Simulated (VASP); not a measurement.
Crystal: CuPd (Skaergaardite).

```
Pd Cu
1.0
     2.98800    0.00000    0.00000
     0.00000    2.98800    0.00000
     0.00000    0.00000    2.98800
Pd Cu
1 1
Direct
  0.50000 0.50000 0.50000
  0.00000 0.00000 0.00000
```

* Program: VASP 6.6.1
* Task: relaxation of cell and atoms
* Functional: PBE
* Potentials or basis: VASP PAW PBE potentials, release 64 (Pd, Cu)
* Cutoff: 600 eV
* k mesh: 9 × 9 × 9
* Occupations: fermi-dirac, width 0.05 eV
* Spin: no spin polarisation

At the start: pressure 4.6 GPa; volume 13.34 Å³/atom.

Q: Where does the relaxation end?

A: Over 3 steps the energy falls by 5.1 meV/atom and the volume is 13.71 Å³/atom (+2.8 %); space group Pm-3m (No. 221, to 0.05 Å).

Step by step:
| step | energy change (eV) | largest force (eV/Å) | pressure (GPa) | volume (Å³) |
| --- | --- | --- | --- | --- |
| 1 | 0.0000 | 0.0000 | 4.57 | 26.68 |
| 2 | -0.0011 | 0.0000 | -3.84 | 28.17 |
| 3 | -0.0103 | 0.0000 | -0.05 | 27.43 |

Final structure:
```
Pd Cu
1.0
     3.01578    0.00000    0.00000
     0.00000    3.01578    0.00000
     0.00000    0.00000    3.01578
Pd Cu
1 1
Cartesian
  1.5079 1.5079 1.5079
  0.0000 0.0000 0.0000
```

Timing: the PBE cell relaxation behind this (2 atoms in its input) took 30 s of wall time on one MPI rank of Intel Xeon Platinum 8488C (Sapphire Rapids). Launch command: `mpirun -np 1 vasp_std > vasp.out`. The host was shared with other jobs.
